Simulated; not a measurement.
Level of theory: DFT PBE, scalar-relativistic, plane waves, PAW. All cells share a 420 eV cutoff and Γ-centred k meshes spaced at most about 0.3 Å⁻¹ (about 0.25 or finer for metals, 2π included). No spin polarisation.

All energies are static (0 K, no zero-point motion).

Compare these two cells of HfZrC2, each relaxed at this level.

1. Space group P4/mmm (No. 123), tetragonal, a = 3.309 Å, c = 4.680 Å. Zr is surrounded by 6 C at 2.34 Å, 8 Hf at 3.31 Å and 4 Zr at 3.31 Å; around Hf lie 6 C at 2.34 Å, 8 Zr at 3.31 Å and 4 Hf at 3.31 Å; C on its first site is surrounded by 2 Hf at 2.34 Å and 4 Zr at 2.34 Å; around C on its second site lie 2 Zr at 2.34 Å and 4 Hf at 2.34 Å.

2. Space group P-6m2 (No. 187), hexagonal, a = 3.349 Å, c = 5.269 Å. Zr has 6 C at 2.35 Å and 6 Hf at 3.27 Å; around Hf lie 6 C at 2.33 Å and 6 Zr at 3.27 Å; around C lie 3 Hf at 2.33 Å, 3 Zr at 2.35 Å and 2 C at 2.59–2.68 Å.

Question: Which form is favoured at zero pressure, and by what margin per atom?

Answer: Cell 1 is lower, by 178 meV/atom. Cell 1 has Zr and Hf ordered on rock salt sites, space group P4/mmm (No. 123), 12.8 Å³/atom and no gap on its mesh; cell 2 has space group P-6m2 (No. 187), 12.8 Å³/atom and no gap. Origin: cell 1, reached from a Materials Project cell; cell 2, invented.

Spin–orbit coupling, which can matter for Hf, is left out. Cells relaxed within their symmetry can be saddle points.
